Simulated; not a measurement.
Debugging a run that restarts from a saved state of SrC2, space group I4/mmm (the Python package of the program (0.2.0)).

The script, `restart_src2.py`:
```python
"""Start a denser mesh for SrC2 from a saved density."""

import dft as az
from ase import Atoms

atoms = Atoms(
    ["Sr", "C", "C"],
    scaled_positions=[
        (0.0, 0.0, 0.0),
        (0.412, 0.412, 0.0),
        (0.588, 0.588, 0.0),
    ],
    cell=[
        (-2.05715, 2.05715, 3.383),
        (2.05715, -2.05715, 3.383),
        (2.05715, 2.05715, -3.383),
    ],
    pbc=True,
)
crystal = az.Crystal.from_ase(atoms)

setup = crystal.calculation()
setup = setup.basis(420)
setup = setup.kpoints(4.5, 4, 4)
setup = setup.functional("lda")
setup = setup.pseudopotentials("paw")
setup = setup.occupations("Fixed")
coarse = setup.kpoints(*(4, 4, 4)).checkpoint(write="ground.run").run().report
warm = setup.kpoints(*(8, 8, 8)).checkpoint(read="ground.run").run().report
cold = setup.kpoints(*(8, 8, 8)).run().report
for label, data in (("coarse", coarse), ("fine, from the saved density", warm), ("fine, fresh start", cold)):
    print(f"{label:30s} F = {data['free_energy_ev']:.5f} eV  iterations {data['n_iterations']}")
```

```console
$ python restart_src2.py
Traceback (most recent call last):
  File "restart_src2.py", line 24, in <module>
    setup = setup.kpoints(4.5, 4, 4)
  ...
dft.errors.InputError: .kpoints: mesh[0] is a whole number (an int, never a float), got 4.5
$ echo $?
1
```
(Library frames cut from the traceback.)

Find the fault and give the corrected script.

The fault: a mesh division isn't a whole number. The change:

```diff
--- before
+++ after
@@ -23,3 +23,2 @@
 setup = setup.basis(420)
-setup = setup.kpoints(4.5, 4, 4)
 setup = setup.functional("lda")
```

The mended script runs so:

`python restart_src2.py` gives:
```text
coarse                         F = -3929.71468 eV  iterations 6
fine, from the saved density   F = -3929.71487 eV  iterations 3
fine, fresh start              F = -3929.71487 eV  iterations 6
```

Reading the output:
- Total energies depend on the potentials; only differences at equal settings carry meaning. A total without «per atom» is that of the cell as typed.
- The structure is a deposited one; some such entries were measured under pressure or heat, so a shift against it needn't be the functional's error alone.
- Wall time of the script: 3.1 s on 1 thread of Intel(R) Xeon(R) 6975P-C (Granite Rapids), with other jobs on the host, peak memory 0.4 GiB.

(Lines on the test bed's own set-up are left out of the output.)
